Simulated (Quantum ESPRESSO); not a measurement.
# CrB2 (P6/mmm) in Quantum ESPRESSO: single point with PBEsol

Aim: the single point of CrB2 with PBEsol.

Everything below comes from runs of Quantum ESPRESSO 7.5. Logs are shortened: lines on timing, memory, paths and dates and some standing lists are left out, and cuts for length are marked.

## Step 1: The structure

Symmetry: P6/mmm, No. 191, hexagonal system. Conventional cell: a = 2.970 Å, b = 2.970 Å, c = 3.070 Å, α = 90.00°, β = 90.00°, γ = 120.00°. Cr (site symmetry 6/mmm) has 12 B at 2.30 Å as nearest neighbours. B (site symmetry -6m2) is surrounded by 3 B at 1.71 Å.

## Step 2: Single point, PBEsol, collinear spin, ferromagnetic start

pw.in reads:

```
&CONTROL
  calculation = 'scf'
  prefix = 'pwscf'
  outdir = './tmp'
  pseudo_dir = './pseudo'
  tprnfor = .true.
  tstress = .true.
  disk_io = 'nowf'
/
&SYSTEM
  ibrav = 0
  nat = 3
  ntyp = 2
  ecutwfc = 45
  ecutrho = 360
  nbnd = 19
  occupations = 'smearing'
  smearing = 'fd'
  degauss = 0.00367493
  nspin = 2
  starting_magnetization(1) = 0.2143
  starting_magnetization(2) = 0
/
&ELECTRONS
  conv_thr = 6d-10
  electron_maxstep = 120
  mixing_beta = 0.3
/
ATOMIC_SPECIES
Cr    51.9961 cr_pbesol_v1.5.uspp.F.UPF
B     10.8100 b_pbesol_v1.4.uspp.F.UPF
CELL_PARAMETERS angstrom
   2.9700000000    0.0000000000    0.0000000000
  -1.4850000000    2.5720954492    0.0000000000
   0.0000000000    0.0000000000    3.0700000000
ATOMIC_POSITIONS crystal
Cr     0.0000000000    0.0000000000    0.0000000000
B      0.6666666667    0.3333333333    0.5000000000
B      0.3333333333    0.6666666667    0.5000000000
K_POINTS automatic
10 10 9 0 0 0
```

Potentials or basis: GBRV 1.5 PBEsol.

Run with:

```console
$ OMP_NUM_THREADS=1 mpirun -n 2 pw.x -nk 2 -in pw.in > pw.out
```

pw.out:

```text
This program is part of the open-source Quantum ESPRESSO suite
     for quantum simulation of materials; please cite
[... 6 lines left out ...]
     using ibrav=0 with symmetry is DISCOURAGED, use correct ibrav instead

     K-points division:     npool     =       2
     Subspace diagonalization in iterative solution of the eigenvalue problem:
     a serial algorithm will be used

     G-vector sticks info
     --------------------
     sticks:   dense  smooth     PW     G-vecs:    dense   smooth      PW
     Sum         769     379    121                18215     6391    1153

     Using Slab Decomposition

     bravais-lattice index     =            0
     lattice parameter (alat)  =       5.6125  a.u.
     unit-cell volume          =     158.2627 (a.u.)^3
     number of atoms/cell      =            3
     number of atomic types    =            2
     number of electrons       =        20.00
     number of Kohn-Sham states=           19
     kinetic-energy cutoff     =      45.0000  Ry
     charge density cutoff     =     360.0000  Ry
     scf convergence threshold =      6.0E-10
     mixing beta               =       0.3000
     number of iterations used =            8  plain     mixing
     Exchange-correlation= SLA  PW   PSX  PSC
                           (   1   4  10   8   0   0   0)

     celldm(1)=   5.612487  celldm(2)=   0.000000  celldm(3)=   0.000000
     celldm(4)=   0.000000  celldm(5)=   0.000000  celldm(6)=   0.000000

     crystal axes: (cart. coord. in units of alat)
               a(1) = (   1.000000   0.000000   0.000000 )
               a(2) = (  -0.500000   0.866025   0.000000 )
               a(3) = (   0.000000   0.000000   1.033670 )

     reciprocal axes: (cart. coord. in units 2 pi/alat)
               b(1) = (  1.000000  0.577350 -0.000000 )
               b(2) = (  0.000000  1.154701  0.000000 )
               b(3) = (  0.000000 -0.000000  0.967427 )

     PseudoPot. # 1 for Cr read from file:
     cr_pbesol_v1.5.uspp.F.UPF
     Pseudo is Ultrasoft + core correction, Zval = 14.0
     Generated by new atomic code, or converted to UPF format
     Using radial grid of  857 points,  6 beta functions with:
                l(1) =   0
                l(2) =   0
                l(3) =   1
                l(4) =   1
                l(5) =   2
                l(6) =   2
     Q(r) pseudized with  8 coefficients,  rinner =    0.950   0.950   0.950
                                                       0.950   0.950

     PseudoPot. # 2 for B  read from file:
     b_pbesol_v1.4.uspp.F.UPF
     Pseudo is Ultrasoft + core correction, Zval =  3.0
     Generated by new atomic code, or converted to UPF format
     Using radial grid of  781 points,  4 beta functions with:
                l(1) =   0
                l(2) =   0
                l(3) =   1
                l(4) =   1
     Q(r) pseudized with  8 coefficients,  rinner =    1.100   1.100   1.100

     atomic species   valence    mass     pseudopotential
     Cr               14.00    51.99610     Cr( 1.00)
     B                 3.00    10.81000     B ( 1.00)

     Starting magnetic structure
     atomic species   magnetization
     Cr              0.214
     B               0.000

     24 Sym. Ops., with inversion, found

   Cartesian axes

     site n.     atom                  positions (alat units)
         1        Cr     tau(   1) = (   0.0000000   0.0000000   0.0000000  )
         2        B      tau(   2) = (   0.5000000   0.2886751   0.5168350  )
         3        B      tau(   3) = (  -0.0000000   0.5773503   0.5168350  )

     number of k points=    70  Fermi-Dirac smearing, width (Ry)=  0.0037
                       cart. coord. in units 2pi/alat
        k(    1) = (   0.0000000   0.0000000   0.0000000), wk =   0.0011111
        k(    2) = (   0.0000000   0.0000000   0.1074919), wk =   0.0022222
        k(    3) = (   0.0000000   0.0000000   0.2149837), wk =   0.0022222
        k(    4) = (   0.0000000   0.0000000   0.3224756), wk =   0.0022222
        k(    5) = (   0.0000000   0.0000000   0.4299674), wk =   0.0022222
        k(    6) = (   0.0000000   0.1154701   0.0000000), wk =   0.0066667
[... 62 lines left out ...]
        k(   69) = (   0.3000000   0.5196152   0.3224756), wk =   0.0133333
        k(   70) = (   0.3000000   0.5196152   0.4299674), wk =   0.0133333

     Dense  grid:    18215 G-vectors     FFT dimensions: (  36,  36,  36)

     Smooth grid:     6391 G-vectors     FFT dimensions: (  24,  24,  25)

     Check: negative core charge=   -0.000007
     Generating pointlists ...
     new r_m :   0.3196 (alat units)  1.7940 (a.u.) for type    1
     new r_m :   0.2382 (alat units)  1.3367 (a.u.) for type    2

     Initial potential from superposition of free atoms

     starting charge      18.9994, renormalised to      20.0000

     negative rho (up, down):  6.090E-04 3.903E-04
     Starting wfcs are   18 randomized atomic wfcs +    1 random wfcs

     Self-consistent Calculation

     iteration #  1     ecut=    45.00 Ry     beta= 0.30
     Davidson diagonalization with overlap
     ethr =  1.00E-02,  avg # of iterations =  5.1

     negative rho (up, down):  6.846E-04 6.214E-04

     total energy              =    -187.07979063 Ry
     estimated scf accuracy    <       3.91714495 Ry

     total magnetization       =     0.80 Bohr mag/cell
     absolute magnetization    =     0.89 Bohr mag/cell

     iteration #  2     ecut=    45.00 Ry     beta= 0.30
     Davidson diagonalization with overlap
     ethr =  1.00E-02,  avg # of iterations =  2.2

     negative rho (up, down):  4.580E-04 6.209E-04

     total energy              =    -187.87569316 Ry
     estimated scf accuracy    <       1.86352873 Ry

     total magnetization       =     1.79 Bohr mag/cell
     absolute magnetization    =     2.15 Bohr mag/cell

     iteration #  3     ecut=    45.00 Ry     beta= 0.30
     Davidson diagonalization with overlap
     ethr =  9.32E-03,  avg # of iterations =  1.0

     negative rho (up, down):  2.550E-04 7.809E-04
[... 124 lines left out ...]
     total magnetization       =     1.23 Bohr mag/cell
     absolute magnetization    =     1.32 Bohr mag/cell

     iteration # 14     ecut=    45.00 Ry     beta= 0.30
     Davidson diagonalization with overlap
     ethr =  5.90E-11,  avg # of iterations =  2.1

     negative rho (up, down):  1.302E-04 8.189E-04

     total energy              =    -188.18442389 Ry
     estimated scf accuracy    <          5.8E-09 Ry

     total magnetization       =     1.23 Bohr mag/cell
     absolute magnetization    =     1.32 Bohr mag/cell

     iteration # 15     ecut=    45.00 Ry     beta= 0.30
     Davidson diagonalization with overlap
     ethr =  2.90E-11,  avg # of iterations =  1.6

     negative rho (up, down):  1.303E-04 8.189E-04

     Magnetic moment per site  (integrated on atomic sphere of radius R)
     atom   1 (R=0.320)  charge= 11.8146  magn=  1.1644
     atom   2 (R=0.238)  charge=  1.3260  magn= -0.0137
     atom   3 (R=0.238)  charge=  1.3260  magn= -0.0137

     End of self-consistent calculation

     Number of k-points >= 100: set verbosity='high' to print the bands.

     the Fermi energy is    16.4157 ev

!    total energy              =    -188.18442389 Ry
     estimated scf accuracy    <          3.9E-10 Ry
     smearing contrib. (-TS)   =      -0.00120688 Ry
     internal energy E=F+TS    =    -188.18321701 Ry

     The total energy is F=E-TS. E is the sum of the following terms:
     one-electron contribution =     -69.36709463 Ry
     hartree contribution      =      45.86513905 Ry
     xc contribution           =     -28.31527745 Ry
     ewald contribution        =    -136.36598398 Ry

     total magnetization       =     1.23 Bohr mag/cell
     absolute magnetization    =     1.32 Bohr mag/cell

     convergence has been achieved in  15 iterations

     negative rho (up, down):  1.303E-04 8.189E-04

     Forces acting on atoms (cartesian axes, Ry/au):

     atom    1 type  1   force =     0.00000000    0.00000000    0.00000000
     atom    2 type  2   force =     0.00000000   -0.00000000    0.00000000
     atom    3 type  2   force =     0.00000000   -0.00000000    0.00000000

     Total force =     0.000000     Total SCF correction =     0.000000

     Computing stress (Cartesian axis) and pressure

     negative rho (up, down):  1.303E-04 8.189E-04
          total   stress  (Ry/bohr**3)                   (kbar)     P=     -107.13
  -0.00061398  -0.00000000   0.00000000          -90.32       -0.00        0.00
   0.00000000  -0.00061398   0.00000000            0.00      -90.32        0.00
   0.00000000   0.00000000  -0.00095673            0.00        0.00     -140.74

=------------------------------------------------------------------------------=
   JOB DONE.
=------------------------------------------------------------------------------=
```

It took 22 s on 2 MPI ranks of Arm Neoverse V1, shared host; peak memory 0.18 GiB.

What came out:

```
Free energy                                           : -2560.3795 eV
Pressure                                              : -10.7 GPa
Band gap on the k mesh                                : none (metal or under the smearing width)
Net moment                                            : 1.23 μB per cell
Absolute moment                                       : 1.32 μB per cell
Site moments                                          : Cr +1.16; B -0.01 μB
Valence electrons inside the program's atomic spheres : Cr 11.81; B 1.33
```

Stress tensor (GPa, compression positive):
```
 -9.03   0.00   0.00
  0.00  -9.03   0.00
  0.00   0.00 -14.07
```

Levels at points of the mesh, in eV from the Fermi level:
Spin up:
```tsv
k point	band 8	band 9	band 10	band 11	band 12	band 13	band 14	band 15
(0.00, 0.00, 0.00)	-3.71	-2.80	-0.52	-0.52	2.09	2.09	5.20	5.20
(0.00, -0.50, 0.00)	-4.07	-3.80	-0.90	-0.05	0.46	3.38	5.66	7.23
```
Spin down:
| k point | band 5 | band 6 | band 7 | band 8 | band 9 | band 10 | band 11 | band 12 | band 13 | band 14 |
| --- | --- | --- | --- | --- | --- | --- | --- | --- | --- | --- |
| (0.00, 0.00, 0.00) | -14.67 | -3.42 | -3.42 | -2.77 | -2.57 | 0.44 | 0.44 | 2.76 | 2.76 | 5.28 |
| (0.00, -0.50, 0.00) | -10.35 | -10.28 | -4.06 | -3.68 | -2.89 | 0.03 | 1.14 | 1.87 | 3.38 | 6.21 |

Caveat: a cell with one magnetic atom can't hold antiferromagnetic order, which such compounds often take.
